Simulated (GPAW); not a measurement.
# TaS2: single point with PBE

The system is TaS2.

```
Ta S
1.0
     3.35000    0.00000    0.00000
    -1.67500    2.90119    0.00000
     0.00000    0.00000    5.86000
Ta S
1 2
Cartesian
  0.0000 0.0000 0.0000
  1.6750 0.9671 4.3950
  0.0000 1.9341 1.4650
```

* Program: GPAW 26.7.0
* Task: single point
* Functional: PBE
* Potentials or basis: GPAW PAW data sets (gpaw-data 1.2.1)
* Cutoff: 500 eV
* Basis: pw
* k mesh: 7 × 7 × 4
* Occupations: fermi-dirac, width 0.01 eV
* Spin: no spin polarisation

```
Pressure               : 9.4 GPa
Largest force          : 1.266 eV/Å
Band gap on the k mesh : none (metal or under the smearing width)
```

Forces in eV/Å, atoms in the order of the input:
```
Ta   0.000  0.000  0.000
S    0.000  0.000 -1.266
S    0.000  0.000  1.266
```

Stress tensor (GPa, compression positive):
```
 7.94  0.00  0.00
 0.00  7.94  0.00
 0.00  0.00 12.20
```

Levels at points of the mesh, in eV from the Fermi level:
| k point | band 9 | band 10 | band 11 | band 12 | band 13 | band 14 | band 15 | band 16 | band 17 | band 18 |
| --- | --- | --- | --- | --- | --- | --- | --- | --- | --- | --- |
| (0.00, 0.00, 0.00) | -4.27 | -1.37 | -0.82 | -0.82 | 0.01 | 0.01 | 0.27 | 4.07 | 4.07 | 5.17 |
| (0.00, 0.00, 0.50) | -4.24 | -3.59 | -0.96 | -0.96 | -0.02 | -0.02 | 1.23 | 4.49 | 4.49 | 5.43 |

Wall time 14 s on 1 thread of Intel(R) Xeon(R) Platinum 8488C (Sapphire Rapids), on a shared host, peak memory 0.16 GiB.

Caveat: the cutoff is short for stress and forces, so pressures can be off by a GPa or more; this functional lacks dispersion, which binds the layers, so the pressure and a relaxed spacing across them are unreliable. Spin-orbit coupling is left out, which matters for the levels of Ta.
